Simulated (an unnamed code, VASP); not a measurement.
# Si54PC53 (P_C): VASP beside the unnamed code, part 2 of 2

Wanted: the spread between two codes on one cell, functional and k mesh. Of the first pair: The structure shown is the start of the unnamed-code relaxation below; VASP solves that cell, so the two are compared at the walk's first step.

VASP 6.6.1 and the unnamed code.

So far. Step 3 (VASP: single point, r2SCAN, start cell, pair 1): The run ends at a pressure of 5.64 GPa, with forces up to 14 eV/Å.

### 4. Side by side

Known differences besides the potentials themselves: VASP keeps PBE cores, the unnamed code makes them for the functional; fixed occupations in the unnamed code, narrow Gaussian smearing in VASP; the cutoff is 500 eV in the unnamed code and 580 eV in VASP (PREC = Accurate, projectors in real space). Total energies have different zeros and are not compared.

Forces on 7 of the 108 atoms, those with the largest forces and the largest differences (eV/Å; atoms numbered as in POSCAR):

```
atom         unnamed x, y, z            VASP x, y, z
Si27   -0.270, 0.149, 11.189   -0.272, 0.154, 11.035
Si29  -6.862, -4.760, -1.804  -6.780, -4.706, -1.770
Si31   -1.278, -1.145, 1.966   -1.271, -1.141, 1.950
Si47   7.145, -4.533, -4.348   7.054, -4.472, -4.305
Si53   0.725, 13.229, -4.416   0.726, 13.054, -4.351
 C97    -1.325, 1.633, 1.229    -1.318, 1.626, 1.221
P108  -0.428, -4.068, -0.716  -0.413, -4.011, -0.706
```

The forces differ by 17 meV/Å r.m.s., which is 1.2 % of the r.m.s. force of 1.467 eV/Å (both taken over all components). VASP's last cycles still show a density residual of 2e-03, so its state may not be settled. The cell carries a charge of -1 e against a uniform background, so its pressure also hangs on how the neutralising background is counted, and in a defect's cell a gap may be the spacing between its levels.

### 5. The unnamed code: relaxation, r2SCAN

This run makes the geometry at which the two programs are then compared.

The structure compared here is the end of the unnamed-code relaxation.

This is the run of step 2 again, met here at its other cell.

### 6. VASP: single point, r2SCAN, relaxed atoms in a fixed cell, pair 2

The same cell, functional and mesh now go to VASP, with its own data sets.

INCAR

```
SYSTEM = Si54PC53
PREC = Accurate
ENCUT = 580
EDIFF = 1E-06
NELM = 120
ISMEAR = 0
SIGMA = 0.01
LREAL = Auto
ALGO = Normal
METAGGA = R2SCAN
LASPH = .TRUE.
NELECT = 434
NBANDS = 296
LORBIT = 11
LWAVE = .FALSE.
LCHARG = .FALSE.
ISIF = 2
ISYM = 0
GGA_COMPAT = .FALSE.
EFERMI = MIDGAP
LMIXTAU = .TRUE.
NCORE = 2
```

POSCAR

```
Si54PC53
1.0
    9.2359949308     -0.0000000029      0.0000000000
   -4.6179974629      7.9986062407      0.0000000000
    0.0000000000      0.0000000000     15.1078644000
Si C P
54 53 1
Direct
    0.1111580487      0.2189655368      0.8325681549
    0.2198171797      0.1116231183      0.3304442185
    0.2217285417      0.1084019228      0.6677423642
[... 1 atom line left out ...]
    0.9982077088      0.0011396953      0.4987669339
[... 2 atom lines left out ...]
    0.2200176590      0.4467677008      0.3308118402
    0.2207009771      0.4434965064      0.6666544810
[... 1 atom line left out ...]
    0.9991104369      0.3333683257      0.4995220822
[... 5 atom lines left out ...]
    0.9995769356      0.6671501306      0.4992899116
[... 1 atom line left out ...]
    0.4428747046      0.2177554194      0.8350564462
    0.5538314312      0.1112394451      0.3309438149
    0.5544113252      0.1094510950      0.6668759641
[... 1 atom line left out ...]
    0.3315526817      0.9992186171      0.4993530696
[... 1 atom line left out ...]
    0.4436831762      0.5531700321      0.8349909482
    0.5542729578      0.4467320389      0.3324801941
    0.5555104239      0.4424817806      0.6865858735
[... 1 atom line left out ...]
    0.3019470555      0.3183053712      0.4935224274
[... 2 atom lines left out ...]
    0.5540943923      0.7807803014      0.3307138630
    0.5545157252      0.7773788028      0.6666754773
[... 1 atom line left out ...]
    0.3322533977      0.6669515780      0.4990233728
[... 5 atom lines left out ...]
    0.6657498549      0.0002121685      0.4994809559
[... 1 atom line left out ...]
    0.7788518945      0.5537228448      0.8350463634
    0.8894633063      0.4469378201      0.3309760606
    0.8884892411      0.4433050758      0.6667442289
[... 1 atom line left out ...]
    0.6787274680      0.3197556719      0.4941713884
[... 2 atom lines left out ...]
    0.8893393668      0.7811787601      0.3304073429
    0.8897624587      0.7763627711      0.6676885085
[... 1 atom line left out ...]
    0.6812447852      0.6977183564      0.4934714088
[... 3 atom lines left out ...]
    0.1107369249      0.2204453498      0.7076046623
[... 1 atom line left out ...]
    0.2178999584      0.1065896704      0.5420978856
[... 5 atom lines left out ...]
    0.2180327571      0.4449613478      0.5416165494
[... 2 atom lines left out ...]
    0.9981820259      0.6691069203      0.3736120418
[... 5 atom lines left out ...]
    0.3319142479      0.0028311089      0.3736501348
    0.4418592139      0.2161483924      0.7111802466
[... 1 atom line left out ...]
    0.5532611833      0.1068788667      0.5413505451
[... 2 atom lines left out ...]
    0.3289335957      0.3340291924      0.3710615118
    0.4416898152      0.5558958628      0.7107492938
[... 3 atom lines left out ...]
    0.3321506519      0.6689200475      0.3736474639
[... 2 atom lines left out ...]
    0.5538954107      0.7809195421      0.5416010046
[... 3 atom lines left out ...]
    0.7773151541      0.2208105031      0.7081073708
[... 4 atom lines left out ...]
    0.6666406762      0.3342948330      0.3713531771
    0.7820784019      0.5562253080      0.7111102262
[... 1 atom line left out ...]
    0.8912625751      0.4447175300      0.5412382467
[... 2 atom lines left out ...]
    0.6673531413      0.6724351591      0.3710230186
    0.7772328042      0.8868992026      0.7075653305
[... 1 atom line left out ...]
    0.8925896509      0.7811628419      0.5420602588
[... 1 atom line left out ...]
    0.5537896452      0.4456767936      0.5432946352
```

KPOINTS

```
Points of the shifted mesh
1
Reciprocal
 0.2500000000  0.2500000000  0.2500000000 1
```

Potentials, in the order of the species: Si, C and P (PBE family, release 64).

Command:

```bash
$ mpirun -np 8 vasp_std
```

Numbers of over 12 decimals in the logs are rounded to 6 here.

The log of the run:

```text
[banner, memory and clock lines left out]
running    8 mpi-ranks, on    1 nodes
[...]
[... a notice as in an earlier step ...]

 LDA part: xc-table for (None), standard interpolation
 POSCAR, INCAR and KPOINTS ok, starting setup
[...]
entering main loop
       N       E                     dE             d eps       ncg     rms          rms(c)
DAV:   1     0.124076864694E+04    0.12408E+04   -0.21915E+05   592   0.150E+03
DAV:   2    -0.102892145529E+04   -0.22697E+04   -0.21468E+04   720   0.256E+02
DAV:   3    -0.118991512613E+04   -0.16099E+03   -0.15929E+03   736   0.629E+01
DAV:   4    -0.119348068837E+04   -0.35656E+01   -0.35493E+01   728   0.102E+01
DAV:   5    -0.119357886342E+04   -0.98175E-01   -0.97992E-01   728   0.159E+00BRMIX: very serious problems
 the old and the new charge density differ
 old charge density:   433.00000 new  434.00000
    0.678E+01
DAV:   6    -0.109198600586E+04    0.10159E+03   -0.28934E+02   688   0.234E+01    0.387E+01
DAV:   7    -0.103308770600E+04    0.58898E+02   -0.20480E+01   712   0.803E+00    0.153E+01
DAV:   8    -0.108567854353E+04   -0.52591E+02   -0.13983E+01   624   0.757E+00    0.106E+01
DAV:   9    -0.105916318164E+04    0.26515E+02   -0.36544E+00   640   0.411E+00    0.526E+00
[...]
DAV:  24    -0.103318964981E+04    0.59626E-04   -0.26532E-05   624   0.111E-02    0.289E-02
DAV:  25    -0.103318971459E+04   -0.64783E-04   -0.24364E-05   664   0.113E-02    0.165E-02
DAV:  26    -0.103318971367E+04    0.91911E-06   -0.36444E-06   528   0.397E-03
   1 F= -.10331897E+04 E0= -.10331897E+04  d E =-.230702E-35
```

Parts of OUTCAR (step 6):

```text
  FREE ENERGIE OF THE ION-ELECTRON SYSTEM (eV)
  ---------------------------------------------------
  free  energy   TOTEN  =     -1033.1897136706 eV

  energy  without entropy=    -1033.1897136706  energy(sigma->0) =    -1033.18971367
```

The run ends at a pressure of 3.53 GPa, with forces up to 0.048 eV/Å.

### 7. Side by side

Both answers:

```
              quantity  unnamed  VASP  difference
gap on the k mesh (eV)   0.176  0.176      -0.001
```

The largest component of a force difference here is 36 meV/Å. A gap on the mesh is an upper bound, since the band edges may lie between its points. The cell carries a charge of -1 e against a uniform background, so its pressure also hangs on how the neutralising background is counted, and in a defect's cell a gap may be the spacing between its levels.

### 8. Summary of results

```yaml
r_m_s_force_difference_single_point_r2scan_start_cell_pair_1: 1.2 % of the r.m.s. force
difference_in_gap_on_the_k_mesh_single_point_r2scan_relaxed_atoms_in_a_fixed_cell_pair_2: -5.9e-4 eV
```

The r.m.s. force difference is 1.2 % of the r.m.s. force (single point, r2SCAN, start cell, pair 1), within the 3 % picked in this series as the mark of a large difference. Such differences can come from data sets, numerical settings and the points named under the comparisons, not from the functional's error against experiment.

[Lines on the potential files, build, host, timing and source positions are cut from VASP's logs without a mark.]

[Logs are printed without paths, hosts, clocks, repeated set-up lines and the standing remarks that a program may print on its own settings, such as how far it seeks lower states.]

[Hosts, paths, dates, database ids (printed as entryN), source tags and the programs' standing remarks are cut or masked in the printed files.]

[VASP runs that did not converge can be left out without a line of their own.]
